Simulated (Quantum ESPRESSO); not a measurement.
Here is a Quantum ESPRESSO 7.5 calculation.

File pw.in:

```
&CONTROL
  calculation = 'scf'
  prefix = 'pwscf'
  outdir = './tmp'
  pseudo_dir = './pseudo'
  tprnfor = .true.
  tstress = .true.
  disk_io = 'low'
/
&SYSTEM
  ibrav = 0
  celldm(1) = 8
  nat = 4
  ntyp = 3
  ecutwfc = 56
  ecutrho = 448
  nbnd = 30
  occupations = 'smearing'
  smearing = 'fd'
  degauss = 0.00367493
/
&ELECTRONS
  conv_thr = 8d-10
  electron_maxstep = 120
  mixing_beta = 0.5
/
ATOMIC_SPECIES
Ta   180.9479 ta_pbesol_v1.uspp.F.UPF
Cu    63.5460 cu_pbesol_v1.2.uspp.F.UPF
N     14.0070 n_pbesol_v1.2.uspp.F.UPF
CELL_PARAMETERS alat
  0.3703863204267   0.2138426418050   1.3730435067255
 -0.3703863204267   0.2138426418050   1.3730435067255
  0.0000000000000  -0.4276852836100   1.3730435067255
ATOMIC_POSITIONS crystal
Ta     0.5000000000    0.5000000000    0.5000000000
Cu     0.0000000000    0.0000000000    0.0000000000
N      0.8810000000    0.8810000000    0.8810000000
N      0.1190000000    0.1190000000    0.1190000000
K_POINTS automatic
10 10 10 0 0 0
```

File pp_density.in:

```
&INPUTPP
  prefix = 'pwscf'
  outdir = './tmp'
  filplot = 'density.dat'
  plot_num = 0
/
&PLOT
  nfile = 1
  filepp(1) = 'density.dat'
  iflag = 3
  output_format = 6
  fileout = 'density.cube'
/
```

Contents of pp_potential.in:

```
&INPUTPP
  prefix = 'pwscf'
  outdir = './tmp'
  filplot = 'potential.dat'
  plot_num = 11
/
&PLOT
  nfile = 1
  filepp(1) = 'potential.dat'
  iflag = 3
  output_format = 6
  fileout = 'potential.cube'
/
```

Potentials or basis: GBRV 1.5 PBEsol.

Command:

```sh
$ OMP_NUM_THREADS=1 mpirun -n 2 pw.x -nk 2 -in pw.in > pw.out
$ OMP_NUM_THREADS=1 mpirun -n 1 pp.x -in pp_density.in > pp_density.out
$ OMP_NUM_THREADS=1 mpirun -n 1 pp.x -in pp_potential.in > pp_potential.out
```

Q: Predict the largest force.

A: 6.454 eV/Å.

Q: Predict the pressure.

A: 17.9 GPa.

Q: Predict the band gap on the k mesh.

A: 0.95 eV, indirect (least direct gap 1.38 eV).

Stress tensor (GPa, compression positive):
```
25.48  0.00  0.00
 0.00 25.48  0.00
 0.00  0.00  2.65
```

Caveat: so large a pressure means that the cell lies far from this level's equilibrium, or that cutoff or potentials fall short; spin-orbit coupling is left out, which moves the levels of the heavy elements; forces of over 1 eV/Å show positions far from the minimum, so gaps and moduli don't describe the material at rest. A k mesh can miss the band edges.

Time and hardware: a run of the PBEsol single point behind this (4 atoms in its input) took 4.6 min of wall time on 2 MPI ranks of Arm Neoverse V1. The host was shared, so the time is rough.
